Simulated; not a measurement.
Level of theory: DFT PBE, scalar-relativistic, plane waves, PAW. Settings: cutoff 420 eV, Γ-centred meshes spaced at most about 0.3 Å⁻¹, and about 0.25 Å⁻¹ or finer for metals (2π included), Gaussian smearing. No spin polarisation.

These are static total energies at zero pressure.

Two relaxed structures of SrSi₆:

A.

```yaml
crystal:
  lattice:
    - [5.81682, 0.00000, 0.00000]
    - [0.00000, 5.81682, 0.00000]
    - [0.00000, 0.00000, 5.81682]
  atoms:
    - { symbol: Sr, position: [0.00000, 0.00000, 0.00000] }
    - { symbol: Si, position: [0.50000, 0.50000, 0.19799] }
    - { symbol: Si, position: [0.50000, 0.50000, 0.80201] }
    - { symbol: Si, position: [0.19799, 0.50000, 0.50000] }
    - { symbol: Si, position: [0.80201, 0.50000, 0.50000] }
    - { symbol: Si, position: [0.50000, 0.19799, 0.50000] }
    - { symbol: Si, position: [0.50000, 0.80201, 0.50000] }
```

B.

```yaml
crystal:
  lattice:
    - [0.00000, 5.01466, 5.01466]
    - [5.01466, 0.00000, 5.01466]
    - [5.01466, 5.01466, 0.00000]
  atoms:
    - { symbol: Sr, position: [0.50000, 0.50000, 0.50000] }
    - { symbol: Si, position: [0.82687, 0.17313, 0.17313] }
    - { symbol: Si, position: [0.17313, 0.82687, 0.82687] }
    - { symbol: Si, position: [0.17313, 0.82687, 0.17313] }
    - { symbol: Si, position: [0.82687, 0.17313, 0.82687] }
    - { symbol: Si, position: [0.17313, 0.17313, 0.82687] }
    - { symbol: Si, position: [0.82687, 0.82687, 0.17313] }
```

Question: Which would you expect to be lower, and how large is the difference?

Answer: B is lower, by 0.30 eV/atom. A has space group Pm-3m (No. 221), 28.1 Å³/atom and no gap on its mesh; B has space group Fm-3m (No. 225), 36.0 Å³/atom and a gap of 1.46 eV. Counting Si atoms around Sr (those within 1.25 times the shortest such distance or 1.15 times the sum of covalent radii; the shortest distance is added where it is long for a bond), A has Sr 24 from 4.3 Å and B has Sr 6. A holds Si–Si bonds in all directions (shortest 2.30 Å); B holds Si–Si units of three or more atoms (shortest 2.46 Å). The lower one is the more open, so pressure narrows the difference. Even the lower one lies +0.31 eV/atom against the reference forms of the elements (uncorrected), so neither is stable at this level. In A, Sr is surrounded by 24 Si at 4.27 Å; around Si lie 1 Si at 2.30 Å, 4 Si at 2.48 Å, 1 Si at 3.51 Å and 4 Sr at 4.27 Å. In B, around Sr lie 6 Si at 3.28 Å; Si is surrounded by 4 Si at 2.46 Å and 1 Sr at 3.28 Å. Both come from invented guesses. The lowest form computed isn't among them: it has space group Cmcm (No. 63), 19.4 Å³/atom, is reached from a Materials Project cell and lies 0.40 eV/atom below the best shown.

Kohn–Sham gaps at this level usually fall short of measured ones. Cells relaxed within their symmetry can be saddle points. Some candidate types were left out of the draw beforehand, so a known form may be missing.
